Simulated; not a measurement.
## TlCl under changes of volume

One of the cells (33.372 Å³/atom); the others are scaled copies at fixed shape and fractional positions:

```
Tl Cl
1.0
     0.00000    3.21955    3.21955
     3.21955    0.00000    3.21955
     3.21955    3.21955    0.00000
Tl Cl
1 1
Cartesian
  0.0000 0.0000 0.0000
  3.2196 3.2196 3.2196
```

The cell comes from a database or a generator and needn't be the stable form of this composition.

* Program: an electronic-structure code
* Functional: PBE
* Potentials or basis: built-in PAW
* Cutoff: 420 eV (not typed: the program's choice for these potentials)
* k mesh: 7 × 7 × 7
* Occupations: fermi-dirac, width 0.05 eV
* Spin: no spin polarisation

```tsv
volume (Å³/atom)	energy over the lowest point (meV/atom)	pressure (GPa)	gap on the mesh (eV)
31.370	24.01	2.5	2.54
32.037	15.00	1.9	2.60
32.705	8.34	1.3	2.66
33.372	3.77	0.9	2.72
34.040	?	?	?
34.707	0.00	0.1	2.82
35.375	0.43	-0.3	2.86
```

Q: What does the run at 34.040 Å³/atom give?

A: Energy over the lowest point 1.05 meV/atom; pressure 0.4 GPa; gap on the mesh 2.77 eV.

Worked out: A Birch-Murnaghan fit of order 3 (a polynomial in V^(-2/3)) to the other rows has its minimum at 34.84 Å³/atom with B0 = V·E''(V) = 18.1 GPa and B' = 5.0. It gives 1.06 meV/atom at 34.040 Å³/atom, against the run's 1.05, and -dE/dV = 0.4 GPa, against 0.4. A straight line through the other rows of the gap, of slope 2.69 eV per unit of ln V (its deformation potential), gives 2.76 eV, against the run's 2.77.

Energies are extrapolated to zero smearing.

Caveats: odd divisions of the mesh miss points on the zone boundary, where band edges often lie, so the gap on the mesh can be too wide; spin-orbit coupling is left out, which as a rule narrows the gap of such compounds by several tenths of an eV.

A mesh can miss the band edges.

Cost: 7 timed runs behind this (PBE single point; inputs of 2 atoms) took 0.69 to 0.99 s of wall time each (median 0.83 s), on 2 threads of Arm Neoverse V1. Launch command: `dft run input.yaml --threads 2 --pin off --max-ram 5120MiB --backend cpu --events-out ev --progress --plain --runs-dir out`. The hosts were shared, and the program was a development build.
